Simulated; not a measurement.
# Debugging a calculation of AlNi$_{3}$

Intended: AlNi$_{3}$, PBE, plane waves and PAW. The input:

```yaml
crystal:
  lattice:
    - [0.0, 2.8018887551, 2.8018887551]
    - [2.8018887551, 0.0, 2.8018887551]
    - [2.8018887551, 2.8018887551, 0.0]
  atoms:
    - { symbol: Al, position: [0.5, 0.5, 0.5] }
    - { symbol: Ni, position: [0.25, 0.25, 0.25] }
    - { symbol: Ni, position: [0.0, 0.0, 0.0] }
    - { symbol: Ni, position: [0.75, 0.75, 0.75] }
basis:
  ecutwfc: 420
kpoints:
  mp_grid: { grid: [14, 14, 14] }
hamiltonian:
  xc: pbe
scf:
  occupations: { method: gaussian, width: 0.1 }
output:
  forces: true
  stress: true
  eigenvalues: true
magnetization:
  spin_orbit: true
```

Command:

```bash
dft run input.yaml --threads 1 --pin off --max-ram 2560MiB --backend cpu --events-out ev --progress --plain --runs-dir out
```

The program printed:

```text
Error: inconsistent input (magnetization.spin_orbit, magnetization.noncollinear): true requires noncollinear: true — spin–orbit coupling acts on 2-spinor wavefunctions; set both flags
```

Problem. Name the fault and the cure.

Solution. The fault is spin-orbit coupling without non-collinear spin. The coupling acts on two-component spinors. The cure is the spin-orbit key removed, as no coupling was intended (to keep it, non-collinear spin must be switched on).

Fix:

```diff
-magnetization:
-  spin_orbit: true
```

With the mended input the run converges and gives a pressure of 7.11 GPa, no gap.

The mended run took 9.9 s on 1 thread of Intel(R) Xeon(R) Processor @ 2.70GHz, on a shared host, peak memory 0.43 GiB.